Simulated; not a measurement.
Runs of the program on CuPd. It takes space group R-3m (No. 166, trigonal). Conventional cell: a = 2.709 Å, b = 2.709 Å, c = 12.657 Å, α = 90.00°, β = 90.00°, γ = 120.00°. Around Pd (site symmetry -3m) lie 6 Cu at 2.63 Å and 6 Pd at 2.71 Å. Around Cu (site symmetry -3m) lie 6 Pd at 2.63 Å and 6 Cu at 2.71 Å. The cell comes from a database or a generator and needn't be the stable form of this composition.

```csv
task,level,cutoff (eV),basis error allowed,pressure (GPa),V0 of scaled cells (Å³/atom),B0 (GPa)
equation of state,r2SCAN,-,0.001 eV/atom,-,13.36,172
band structure,LDA,286,0.001 eV/atom,(a),-,-
equation of state,LDA,-,0.001 eV/atom,-,12.69,(b)
single point,PBEsol,286,0.001 eV/atom,-4.0,-,-
equation of state,PBEsol,-,0.0005 eV/atom,-,13.10,186
equation of state,PBEsol,-,0.001 eV/atom,-,13.10,186
```

Alike in all rows: potentials or basis all-electron LAPW, scalar-relativistic; no spin polarisation; cell as given; k mesh 11 × 11 × 11; smearing fermi-dirac 0.05 eV.

Q: Estimate the missing entries.

A: (a) -9.9; (b) 208.

Caveats: the cell was scaled at fixed shape and fractional positions, which overstates the stiffness of a crystal with free parameters, most of all of layers and chains (some runs).

Not every run made on this cell is shown here.

Wall times with 2 atoms in the input: PBEsol single point, 42 s; LDA band structure, 67 s; LDA equation of state, 5.9 min; PBEsol equation of state (2 runs), 5.5 to 6.8 min each; r2SCAN equation of state, 7.3 min. They ran on one thread of AMD EPYC 7R43 (Zen 3) or Intel Xeon at 2.7 GHz. This isn't a like-for-like benchmark. The hosts were shared, and the program was a development build.
